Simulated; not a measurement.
# Property card for BP

These are results of DFT r2SCAN, scalar-relativistic, plane waves, PAW, not measurements.

Cutoff 500 eV; k points 10×10×10 on the computed 2-atom cell (Γ-centred); Gaussian smearing, width 0.02 eV; no spin polarisation.

The structure is relaxed at this level of theory with its symmetry kept.

Space group F-43m (No. 216). a = 4.537 Å, b = 4.537 Å, c = 4.537 Å, α = 90.00°, β = 90.00°, γ = 90.00°
| atom | site | symmetry | x | y | z |
| --- | --- | --- | --- | --- | --- |
| B | 4a | -43m | 0.0000 | 0.0000 | 0.0000 |
| P | 4d | -43m | 0.2500 | 0.2500 | 0.7500 |

Q: Formation energy from the elements' standard states (uncorrected)?

A: -0.484 eV/atom.

Q: Generalised Kohn–Sham band gap?

A: 1.41 eV, indirect from Γ to (0.000, 0.414, 0.414).

Q: Löwdin character of the top 1 eV of the valence band?

A: B 2p 51 %, P 3p 45 %.

Q: Löwdin character of the lowest 1 eV of the conduction band?

A: P 3p 25 %, B 2s 23 %, B 2p 23 %, P 3s 11 %, unprojected 17 %.

Q: Electron masses at the edge by Cartesian direction of the standard setting (m_e; degenerate bands sorted by energy; no spin-orbit coupling)?

A: x: 1.3; y: 0.22; z: 0.22.

Q: Hole masses at the edge by Cartesian direction of the standard setting (m_e; degenerate bands sorted by energy; no spin-orbit coupling)?

A: x: 0.32, 0.24, 0.24; y: 0.32, 0.24, 0.24; z: 0.32, 0.24, 0.24.

Q: Bulk modulus?

A: 169 GPa.

Q: Its pressure derivative?

A: 3.8.

Q: Bader charges (e)?

A: B (1 in the cell) 0.64, P (1 in the cell) -0.64.

Timing: 9 of the runs behind this (inputs of 2 to 12 atoms) took 1.6 to 24 s of wall time each (median 2.1 s), on 1 to 8 threads of AMD EPYC 7571 or Intel Xeon Platinum 8488C (Sapphire Rapids), where recorded. Of these: r2SCAN single point (5 runs), 1.7 to 24 s each on one thread; r2SCAN cell relaxation, 14 s on 2 threads. Each time covers all that its run computed. Some hosts were shared, and the program was a development build.
